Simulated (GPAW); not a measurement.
The system is MgB2.

```
Mg B
1.0
     3.08500    0.00000    0.00000
    -1.54250    2.67169    0.00000
     0.00000    0.00000    3.52300
Mg B
1 2
Cartesian
  0.0000 0.0000 0.0000
  1.5425 0.8906 1.7615
  0.0000 1.7811 1.7615
```

```yaml
Program: GPAW 26.7.0
Task: relaxation of cell and atoms
Functional: PBE
Dispersion: D3(BJ)
Potentials_or_basis: GPAW PAW data sets (gpaw-data 1.2.1)
Cutoff: 800 eV
Basis: pw
k_mesh: 10 × 10 × 8
Occupations: fermi-dirac, width 0.05 eV
Spin: no spin polarisation
```

At the start: pressure -5.9 GPa; volume 9.68 Å³/atom.

Task: Where does the relaxation end?

Result: Over 7 steps the energy falls by 7.2 meV/atom and the volume is 9.28 Å³/atom (-4.1 %); space group P6/mmm (No. 191, to 0.05 Å).

The path:
```csv
step,energy change (eV),largest force (eV/Å),pressure (GPa),volume (Å³)
1,0.0000,0.0000,-5.94,29.04
2,-0.0049,0.0000,-5.22,28.89
3,-0.0201,0.0000,0.19,27.87
4,-0.0203,0.0000,0.03,27.89
5,-0.0213,0.0000,-0.43,27.94
6,-0.0217,0.0000,-0.34,27.90
7,-0.0217,0.0000,-0.08,27.85
```

Final structure:
```xyz
3
Lattice="3.0531 0.0000 0.0000 -1.5265 2.6440 0.0000 0.0000 0.0000 3.4495" Properties=species:S:1:pos:R:3 pbc="T T T"
Mg    0.0000    0.0000    0.0000
B     1.5265    0.8813    1.7248
B     0.0000    1.7627    1.7248
```

Caveat: the real-space grid changes only in steps as the cell moves; pairwise dispersion overbinds metals, which lowers pressure and volume.

Timing: the PBE+D3(BJ) cell relaxation behind this (3 atoms in its input) took 2.4 min (wall time) on one thread of Intel Xeon at 2.7 GHz. The host was shared with other jobs.
